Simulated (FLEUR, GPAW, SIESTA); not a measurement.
PBEsol equilibrium volume of 10 crystals in 3 set-ups

The same calculation (PBEsol, Γ-centred k mesh with a spacing near 0.25 Å⁻¹, Fermi-Dirac smearing of 0.05 eV, no spin-orbit coupling) was run on each cell with:

- A: SIESTA, PseudoDojo 0.4 standard (PBEsol files), converted to PSML, in atomic orbitals (DZP)
- B: FLEUR, all-electron
- C: GPAW, PAW data sets generated for this functional, cutoffs 600 to 800 eV

Volumes are energy minima over scaled cells at fixed shape and fractions. Not every cell is the stable form of its formula. Spin polarisation and spin-orbit coupling are off unless named.

| crystal | A (Å³/atom) | B (Å³/atom) | C (Å³/atom) |
| --- | --- | --- | --- |
| TiB2 (P6/mmm, 3 atoms) | 8.479 | 8.385 | 8.419 |
| TiC (Fm-3m) | 9.944 | 9.891 | 9.950 |
| BP (F-43m) | 11.789 | 11.541 | 11.570 |
| Ru (P6_3/mmc, 2 atoms) | 13.471 | 13.321 | 13.301 |
| Al (Fm-3m) | 16.222 | 16.206 | 16.237 |
| CdS (P6_3mc, 4 atoms) | 24.806 | 24.722 | 24.642 |
| Sn (I4_1/amd, 2 atoms) | 27.362 | 26.911 | 26.773 |
| NbTe2 (P-3m1, 3 atoms) | 27.752 | 27.272 | 27.088 |
| PbSe (Fm-3m) | 29.119 | 28.407 | 28.279 |
| Sb (R-3m, 2 atoms) | 30.670 | 30.218 | 30.070 |

Task: Which set-up lies closest to the all-electron result, and which farthest?

Result: Closest is C (GPAW, PAW data sets generated for this functional), farthest A (SIESTA, PseudoDojo 0.4 standard (PBEsol files), converted to PSML); C is the nearer of the two in 8 of 10 crystals. Against the all-electron result, the mean absolute deviation is A 1.28, C 0.40 %. The largest single deviation is +2.51 %, for PbSe in A. The figures use the values as printed. The all-electron reference has errors of its own basis, so a deviation may be partly its. Meshes of this size aren't converged for metals, which the comparison doesn't need. The functional is the same throughout, so these differences measure potentials, basis sets and numerical settings.

Wall time of the runs, where recorded: PBEsol equation of state in GPAW (10 runs), 30 s to 7.3 min each on 1 to 4 threads or MPI ranks. They ran on various AMD EPYC, Arm Neoverse and Intel Xeon processors. Each time covers all that its run computed. The hosts were shared with other jobs.
